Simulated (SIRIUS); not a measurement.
# In2Au (Fm-3m) in SIRIUS: equation of state, part 2 of 4

SIRIUS 7.12.0. The steps go on from the part before.

**3. Equation of state, PBEsol, 21.99 Å³/atom (volume scaled by 0.96)**

Contents of sirius.json:

```json
{
  "control": {
    "processing_unit": "cpu",
    "std_evp_solver_name": "lapack",
    "gen_evp_solver_name": "lapack",
    "verbosity": 2,
    "print_forces": false,
    "ortho_rf": true,
    "use_second_variation": true,
    "rmt_max": 3.0,
    "num_bands_to_print": 24,
    "save_wf": true
  },
  "parameters": {
    "electronic_structure_method": "full_potential_lapwlo",
    "xc_functionals": ["XC_GGA_X_PBE_SOL", "XC_GGA_C_PBE_SOL"],
    "core_relativity": "dirac",
    "valence_relativity": "iora",
    "num_fv_states": 48,
    "smearing": "fermi_dirac",
    "smearing_width": 0.0018374661,
    "pw_cutoff": 20,
    "gk_cutoff": 3.52,
    "lmax_apw": 11,
    "lmax_rho": 8,
    "lmax_pot": 8,
    "num_mag_dims": 0,
    "auto_rmt": 0,
    "ngridk": [7, 7, 7],
    "shiftk": [0, 0, 0],
    "num_dft_iter": 80,
    "energy_tol": 1e-07,
    "density_tol": 1e-05,
    "use_symmetry": true
  },
  "settings": {"tol_ne": 1e-10},
  "iterative_solver": {"type": "exact"},
  "mixer": {"type": "anderson", "beta": 0.5, "max_history": 8},
  "unit_cell": {
    "lattice_vectors": [[0.0, 6.0604691877, 6.0604691877], [6.0604691877, 0.0, 6.0604691877], [6.0604691877, 6.0604691877, 0.0]],
    "atom_types": ["Au", "In"],
    "atom_files": {"Au": "Au.json", "In": "In.json"},
    "atoms": {"Au": [[0.0, 0.0, 0.0]], "In": [[0.75, 0.75, 0.75], [0.25, 0.25, 0.25]]}
  }
}
```

Contents of Au.json:

```json
{
  "name": "gold",
  "symbol": "Au",
  "number": 79,
  "mass": 196.966569,
  "rmin": 1e-06,
  "rmt": 2.61,
  "nrmt": 800,
  "rinf": 13.44,
  "core": "1s2s2p3s3p3d4s4p4d",
  "valence": [
    {"basis": [{"enu": 0.07, "dme": 0, "n": 0, "auto": 0}, {"enu": 0.07, "dme": 1, "n": 0, "auto": 0}]},
    {"l": 0, "n": 1, "basis": [{"enu": 0.17, "dme": 0, "n": 0, "auto": 0}]},
    {"l": 1, "n": 2, "basis": [{"enu": 0.17, "dme": 0, "n": 0, "auto": 0}]},
    {"l": 2, "n": 3, "basis": [{"enu": 0.17, "dme": 0, "n": 0, "auto": 0}]},
    {"l": 3, "n": 4, "basis": [{"enu": 0.17, "dme": 0, "n": 0, "auto": 0}]},
    {"l": 4, "n": 5, "basis": [{"enu": 0.17, "dme": 0, "n": 0, "auto": 0}]}
  ],
  "lo": [
    {"l": 0, "basis": [{"enu": 0.17, "dme": 0, "n": 0, "auto": 0}, {"enu": 0.17, "dme": 1, "n": 0, "auto": 0}]},
    {
      "l": 0,
      "basis": [{"enu": -3.5844, "dme": 0, "n": 5, "auto": 1}, {"enu": -3.5844, "dme": 1, "n": 5, "auto": 1}]
    },
    {
      "l": 0,
      "basis": [{"enu": -3.5844, "dme": 1, "n": 5, "auto": 1}, {"enu": 0.17, "dme": 0, "n": 0, "auto": 0}]
    },
    {"l": 0, "basis": [{"enu": 0.17, "dme": 0, "n": 0, "auto": 0}, {"enu": 2.5188, "dme": 0, "n": 0, "auto": 0}]},
    {"l": 1, "basis": [{"enu": 0.17, "dme": 0, "n": 0, "auto": 0}, {"enu": 0.17, "dme": 1, "n": 0, "auto": 0}]},
    {
      "l": 1,
      "basis": [{"enu": -1.8079, "dme": 0, "n": 5, "auto": 1}, {"enu": -1.8079, "dme": 1, "n": 5, "auto": 1}]
    },
    {
      "l": 1,
      "basis": [{"enu": -1.8079, "dme": 1, "n": 5, "auto": 1}, {"enu": 0.17, "dme": 0, "n": 0, "auto": 0}]
    },
    {"l": 1, "basis": [{"enu": 0.17, "dme": 0, "n": 0, "auto": 0}, {"enu": 2.8711, "dme": 0, "n": 0, "auto": 0}]},
    {"l": 2, "basis": [{"enu": 0.17, "dme": 0, "n": 0, "auto": 0}, {"enu": 0.17, "dme": 1, "n": 0, "auto": 0}]},
    {"l": 2, "basis": [{"enu": 0.17, "dme": 1, "n": 0, "auto": 0}, {"enu": 0.17, "dme": 2, "n": 0, "auto": 0}]},
    {"l": 2, "basis": [{"enu": 0.17, "dme": 0, "n": 0, "auto": 0}, {"enu": 2.46, "dme": 0, "n": 0, "auto": 0}]},
    {"l": 3, "basis": [{"enu": 0.17, "dme": 0, "n": 0, "auto": 0}, {"enu": 0.17, "dme": 1, "n": 0, "auto": 0}]},
    {
      "l": 3,
      "basis": [{"enu": -2.6191, "dme": 0, "n": 4, "auto": 1}, {"enu": -2.6191, "dme": 1, "n": 4, "auto": 1}]
    },
    {
      "l": 3,
      "basis": [{"enu": -2.6191, "dme": 1, "n": 4, "auto": 1}, {"enu": 0.17, "dme": 0, "n": 0, "auto": 0}]
    },
    {"l": 3, "basis": [{"enu": 0.17, "dme": 0, "n": 0, "auto": 0}, {"enu": 3.5757, "dme": 0, "n": 0, "auto": 0}]},
    {"l": 4, "basis": [{"enu": 0.17, "dme": 0, "n": 0, "auto": 0}, {"enu": 0.17, "dme": 1, "n": 0, "auto": 0}]},
    {"l": 4, "basis": [{"enu": 0.17, "dme": 0, "n": 0, "auto": 0}, {"enu": 2.9885, "dme": 0, "n": 0, "auto": 0}]}
  ],
  "free_atom": [... radial grid and density of the free atom, the start of the SCF ...]
}
```

Contents of In.json:

```json
{
  "name": "indium",
  "symbol": "In",
  "number": 49,
  "mass": 114.818,
  "rmin": 1e-06,
  "rmt": 2.51,
  "nrmt": 800,
  "rinf": 19.56,
  "core": "1s2s2p3s3p3d",
  "valence": [
    {"basis": [{"enu": 0.07, "dme": 0, "n": 0, "auto": 0}, {"enu": 0.07, "dme": 1, "n": 0, "auto": 0}]},
    {"l": 0, "n": 1, "basis": [{"enu": 0.1142, "dme": 0, "n": 0, "auto": 0}]},
    {"l": 1, "n": 2, "basis": [{"enu": 0.17, "dme": 0, "n": 0, "auto": 0}]},
    {"l": 2, "n": 3, "basis": [{"enu": 0.17, "dme": 0, "n": 0, "auto": 0}]},
    {"l": 3, "n": 4, "basis": [{"enu": 0.17, "dme": 0, "n": 0, "auto": 0}]}
  ],
  "lo": [
    {
      "l": 0,
      "basis": [{"enu": 0.1142, "dme": 0, "n": 0, "auto": 0}, {"enu": 0.1142, "dme": 1, "n": 0, "auto": 0}]
    },
    {
      "l": 0,
      "basis": [{"enu": -4.1073, "dme": 0, "n": 4, "auto": 1}, {"enu": -4.1073, "dme": 1, "n": 4, "auto": 1}]
    },
    {
      "l": 0,
      "basis": [{"enu": -4.1073, "dme": 1, "n": 4, "auto": 1}, {"enu": 0.1142, "dme": 0, "n": 0, "auto": 0}]
    },
    {
      "l": 0,
      "basis": [{"enu": 0.1142, "dme": 0, "n": 0, "auto": 0}, {"enu": 2.6538, "dme": 0, "n": 0, "auto": 0}]
    },
    {"l": 1, "basis": [{"enu": 0.17, "dme": 0, "n": 0, "auto": 0}, {"enu": 0.17, "dme": 1, "n": 0, "auto": 0}]},
    {
      "l": 1,
      "basis": [{"enu": -2.5947, "dme": 0, "n": 4, "auto": 1}, {"enu": -2.5947, "dme": 1, "n": 4, "auto": 1}]
    },
    {
      "l": 1,
      "basis": [{"enu": -2.5947, "dme": 1, "n": 4, "auto": 1}, {"enu": 0.17, "dme": 0, "n": 0, "auto": 0}]
    },
    {"l": 1, "basis": [{"enu": 0.17, "dme": 0, "n": 0, "auto": 0}, {"enu": 3.0906, "dme": 0, "n": 0, "auto": 0}]},
    {"l": 2, "basis": [{"enu": 0.17, "dme": 0, "n": 0, "auto": 0}, {"enu": 0.17, "dme": 1, "n": 0, "auto": 0}]},
    {
      "l": 2,
      "basis": [{"enu": -0.4203, "dme": 0, "n": 4, "auto": 1}, {"enu": -0.4203, "dme": 1, "n": 4, "auto": 1}]
    },
    {
      "l": 2,
      "basis": [{"enu": -0.4203, "dme": 1, "n": 4, "auto": 1}, {"enu": 0.17, "dme": 0, "n": 0, "auto": 0}]
    },
    {"l": 2, "basis": [{"enu": 0.17, "dme": 0, "n": 0, "auto": 0}, {"enu": 3.4715, "dme": 0, "n": 0, "auto": 0}]},
    {"l": 3, "basis": [{"enu": 0.17, "dme": 0, "n": 0, "auto": 0}, {"enu": 0.17, "dme": 1, "n": 0, "auto": 0}]},
    {"l": 3, "basis": [{"enu": 0.17, "dme": 0, "n": 0, "auto": 0}, {"enu": 2.9319, "dme": 0, "n": 0, "auto": 0}]}
  ],
  "free_atom": [... radial grid and density of the free atom, the start of the SCF ...]
}
```

Contents of sirius_start.json:

```json
{
  "control": {
    "processing_unit": "cpu",
    "std_evp_solver_name": "lapack",
    "gen_evp_solver_name": "lapack",
    "verbosity": 1,
    "print_forces": false,
    "ortho_rf": true,
    "use_second_variation": true,
    "rmt_max": 3.0,
    "num_bands_to_print": 24,
    "save_wf": false
  },
  "parameters": {
    "electronic_structure_method": "full_potential_lapwlo",
    "xc_functionals": ["XC_LDA_X", "XC_LDA_C_PW"],
    "core_relativity": "dirac",
    "valence_relativity": "iora",
    "num_fv_states": 48,
    "smearing": "fermi_dirac",
    "smearing_width": 0.0055123983,
    "pw_cutoff": 20,
    "gk_cutoff": 2.82,
    "lmax_apw": 11,
    "lmax_rho": 8,
    "lmax_pot": 8,
    "num_mag_dims": 0,
    "auto_rmt": 0,
    "ngridk": [3, 3, 3],
    "shiftk": [0, 0, 0],
    "num_dft_iter": 30,
    "energy_tol": 0.01,
    "density_tol": 0.05,
    "use_symmetry": true
  },
  "settings": {"tol_ne": 1e-10},
  "iterative_solver": {"type": "exact"},
  "mixer": {"type": "anderson", "beta": 0.5, "max_history": 8},
  "unit_cell": {
    "lattice_vectors": [[0.0, 6.0604691877, 6.0604691877], [6.0604691877, 0.0, 6.0604691877], [6.0604691877, 6.0604691877, 0.0]],
    "atom_types": ["Au", "In"],
    "atom_files": {"Au": "Au.json", "In": "In.json"},
    "atoms": {"Au": [[0.0, 0.0, 0.0]], "In": [[0.75, 0.75, 0.75], [0.25, 0.25, 0.25]]}
  }
}
```

Potentials or basis: all-electron FP-LAPW, apw+lo standard.

Command:

```
$ OMP_NUM_THREADS=1 sirius.scf --input=sirius_start.json --output=start.json
$ OMP_NUM_THREADS=1 sirius.scf --input=sirius.json --output=output.json --task=1
```

Run time: 79 s. Hardware: 1 thread of AMD EPYC 9R45 (Zen 5), shared host; peak memory 0.63 GiB.

Results (log left out):

```
Free energy                                       : -838216.2851 eV
Band gap on the k mesh                            : none (metal or under the smearing width)
All electrons inside the program's atomic spheres : Au 77.96; In 47.22 (radii Au 2.61, In 2.51 bohr)
```

**4. Equation of state, PBEsol, 22.45 Å³/atom (volume scaled by 0.98)**

sirius.json, as its differences from that of step 3:

```diff
@@ -39,3 +39,3 @@
   "unit_cell": {
-    "lattice_vectors": [[0.0, 6.0604691877, 6.0604691877], [6.0604691877, 0.0, 6.0604691877], [6.0604691877, 6.0604691877, 0.0]],
+    "lattice_vectors": [[0.0, 6.1022668476, 6.1022668476], [6.1022668476, 0.0, 6.1022668476], [6.1022668476, 6.1022668476, 0.0]],
     "atom_types": ["Au", "In"],
```

Contents of Au.json:

```json
{
  "name": "gold",
  "symbol": "Au",
  "number": 79,
  "mass": 196.966569,
  "rmin": 1e-06,
  "rmt": 2.61,
  "nrmt": 800,
  "rinf": 13.44,
  "core": "1s2s2p3s3p3d4s4p4d",
  "valence": [
    {"basis": [{"enu": 0.05, "dme": 0, "n": 0, "auto": 0}, {"enu": 0.05, "dme": 1, "n": 0, "auto": 0}]},
    {"l": 0, "n": 1, "basis": [{"enu": 0.15, "dme": 0, "n": 0, "auto": 0}]},
    {"l": 1, "n": 2, "basis": [{"enu": 0.15, "dme": 0, "n": 0, "auto": 0}]},
    {"l": 2, "n": 3, "basis": [{"enu": 0.15, "dme": 0, "n": 0, "auto": 0}]},
    {"l": 3, "n": 4, "basis": [{"enu": 0.15, "dme": 0, "n": 0, "auto": 0}]},
    {"l": 4, "n": 5, "basis": [{"enu": 0.15, "dme": 0, "n": 0, "auto": 0}]}
  ],
  "lo": [
    {"l": 0, "basis": [{"enu": 0.15, "dme": 0, "n": 0, "auto": 0}, {"enu": 0.15, "dme": 1, "n": 0, "auto": 0}]},
    {
      "l": 0,
      "basis": [{"enu": -3.6044, "dme": 0, "n": 5, "auto": 1}, {"enu": -3.6044, "dme": 1, "n": 5, "auto": 1}]
    },
    {
      "l": 0,
      "basis": [{"enu": -3.6044, "dme": 1, "n": 5, "auto": 1}, {"enu": 0.15, "dme": 0, "n": 0, "auto": 0}]
    },
    {"l": 0, "basis": [{"enu": 0.15, "dme": 0, "n": 0, "auto": 0}, {"enu": 2.4988, "dme": 0, "n": 0, "auto": 0}]},
    {"l": 1, "basis": [{"enu": 0.15, "dme": 0, "n": 0, "auto": 0}, {"enu": 0.15, "dme": 1, "n": 0, "auto": 0}]},
    {
      "l": 1,
      "basis": [{"enu": -1.8279, "dme": 0, "n": 5, "auto": 1}, {"enu": -1.8279, "dme": 1, "n": 5, "auto": 1}]
    },
    {
      "l": 1,
      "basis": [{"enu": -1.8279, "dme": 1, "n": 5, "auto": 1}, {"enu": 0.15, "dme": 0, "n": 0, "auto": 0}]
    },
    {"l": 1, "basis": [{"enu": 0.15, "dme": 0, "n": 0, "auto": 0}, {"enu": 2.8511, "dme": 0, "n": 0, "auto": 0}]},
    {"l": 2, "basis": [{"enu": 0.15, "dme": 0, "n": 0, "auto": 0}, {"enu": 0.15, "dme": 1, "n": 0, "auto": 0}]},
    {"l": 2, "basis": [{"enu": 0.15, "dme": 1, "n": 0, "auto": 0}, {"enu": 0.15, "dme": 2, "n": 0, "auto": 0}]},
    {"l": 2, "basis": [{"enu": 0.15, "dme": 0, "n": 0, "auto": 0}, {"enu": 2.44, "dme": 0, "n": 0, "auto": 0}]},
    {"l": 3, "basis": [{"enu": 0.15, "dme": 0, "n": 0, "auto": 0}, {"enu": 0.15, "dme": 1, "n": 0, "auto": 0}]},
    {
      "l": 3,
      "basis": [{"enu": -2.6391, "dme": 0, "n": 4, "auto": 1}, {"enu": -2.6391, "dme": 1, "n": 4, "auto": 1}]
    },
    {
      "l": 3,
      "basis": [{"enu": -2.6391, "dme": 1, "n": 4, "auto": 1}, {"enu": 0.15, "dme": 0, "n": 0, "auto": 0}]
    },
    {"l": 3, "basis": [{"enu": 0.15, "dme": 0, "n": 0, "auto": 0}, {"enu": 3.5557, "dme": 0, "n": 0, "auto": 0}]},
    {"l": 4, "basis": [{"enu": 0.15, "dme": 0, "n": 0, "auto": 0}, {"enu": 0.15, "dme": 1, "n": 0, "auto": 0}]},
    {"l": 4, "basis": [{"enu": 0.15, "dme": 0, "n": 0, "auto": 0}, {"enu": 2.9685, "dme": 0, "n": 0, "auto": 0}]}
  ],
  "free_atom": [... radial grid and density of the free atom, the start of the SCF ...]
}
```

Contents of In.json:

```json
{
  "name": "indium",
  "symbol": "In",
  "number": 49,
  "mass": 114.818,
  "rmin": 1e-06,
  "rmt": 2.51,
  "nrmt": 800,
  "rinf": 19.56,
  "core": "1s2s2p3s3p3d",
  "valence": [
    {"basis": [{"enu": 0.05, "dme": 0, "n": 0, "auto": 0}, {"enu": 0.05, "dme": 1, "n": 0, "auto": 0}]},
    {"l": 0, "n": 1, "basis": [{"enu": 0.0941, "dme": 0, "n": 0, "auto": 0}]},
    {"l": 1, "n": 2, "basis": [{"enu": 0.15, "dme": 0, "n": 0, "auto": 0}]},
    {"l": 2, "n": 3, "basis": [{"enu": 0.15, "dme": 0, "n": 0, "auto": 0}]},
    {"l": 3, "n": 4, "basis": [{"enu": 0.15, "dme": 0, "n": 0, "auto": 0}]}
  ],
  "lo": [
    {
      "l": 0,
      "basis": [{"enu": 0.0941, "dme": 0, "n": 0, "auto": 0}, {"enu": 0.0941, "dme": 1, "n": 0, "auto": 0}]
    },
    {
      "l": 0,
      "basis": [{"enu": -4.1273, "dme": 0, "n": 4, "auto": 1}, {"enu": -4.1273, "dme": 1, "n": 4, "auto": 1}]
    },
    {
      "l": 0,
      "basis": [{"enu": -4.1273, "dme": 1, "n": 4, "auto": 1}, {"enu": 0.0941, "dme": 0, "n": 0, "auto": 0}]
    },
    {
      "l": 0,
      "basis": [{"enu": 0.0941, "dme": 0, "n": 0, "auto": 0}, {"enu": 2.6338, "dme": 0, "n": 0, "auto": 0}]
    },
    {"l": 1, "basis": [{"enu": 0.15, "dme": 0, "n": 0, "auto": 0}, {"enu": 0.15, "dme": 1, "n": 0, "auto": 0}]},
    {
      "l": 1,
      "basis": [{"enu": -2.6147, "dme": 0, "n": 4, "auto": 1}, {"enu": -2.6147, "dme": 1, "n": 4, "auto": 1}]
    },
    {
      "l": 1,
      "basis": [{"enu": -2.6147, "dme": 1, "n": 4, "auto": 1}, {"enu": 0.15, "dme": 0, "n": 0, "auto": 0}]
    },
    {"l": 1, "basis": [{"enu": 0.15, "dme": 0, "n": 0, "auto": 0}, {"enu": 3.0706, "dme": 0, "n": 0, "auto": 0}]},
    {"l": 2, "basis": [{"enu": 0.15, "dme": 0, "n": 0, "auto": 0}, {"enu": 0.15, "dme": 1, "n": 0, "auto": 0}]},
    {
      "l": 2,
      "basis": [{"enu": -0.4403, "dme": 0, "n": 4, "auto": 1}, {"enu": -0.4403, "dme": 1, "n": 4, "auto": 1}]
    },
    {
      "l": 2,
      "basis": [{"enu": -0.4403, "dme": 1, "n": 4, "auto": 1}, {"enu": 0.15, "dme": 0, "n": 0, "auto": 0}]
    },
    {"l": 2, "basis": [{"enu": 0.15, "dme": 0, "n": 0, "auto": 0}, {"enu": 3.4515, "dme": 0, "n": 0, "auto": 0}]},
    {"l": 3, "basis": [{"enu": 0.15, "dme": 0, "n": 0, "auto": 0}, {"enu": 0.15, "dme": 1, "n": 0, "auto": 0}]},
    {"l": 3, "basis": [{"enu": 0.15, "dme": 0, "n": 0, "auto": 0}, {"enu": 2.9119, "dme": 0, "n": 0, "auto": 0}]}
  ],
  "free_atom": [... radial grid and density of the free atom, the start of the SCF ...]
}
```

sirius_start.json, as its differences from that of step 3:

```diff
@@ -39,3 +39,3 @@
   "unit_cell": {
-    "lattice_vectors": [[0.0, 6.0604691877, 6.0604691877], [6.0604691877, 0.0, 6.0604691877], [6.0604691877, 6.0604691877, 0.0]],
+    "lattice_vectors": [[0.0, 6.1022668476, 6.1022668476], [6.1022668476, 0.0, 6.1022668476], [6.1022668476, 6.1022668476, 0.0]],
     "atom_types": ["Au", "In"],
```

Command:

```
$ OMP_NUM_THREADS=1 sirius.scf --input=sirius_start.json --output=start.json
$ OMP_NUM_THREADS=1 sirius.scf --input=sirius.json --output=output.json --task=1
```

Wall time 75 s (1 thread of AMD EPYC 9R45 (Zen 5), shared host); peak memory 0.63 GiB.

The run converged. Its results:

```yaml
Free_energy: -838216.3169 eV
Band_gap_on_the_k_mesh: none (metal or under the smearing width)
All_electrons_inside_the_program's_atomic_spheres: Au 77.93; In 47.20 (radii Au 2.61, In 2.51 bohr)
```

(Part 2 of 4 ends here.)
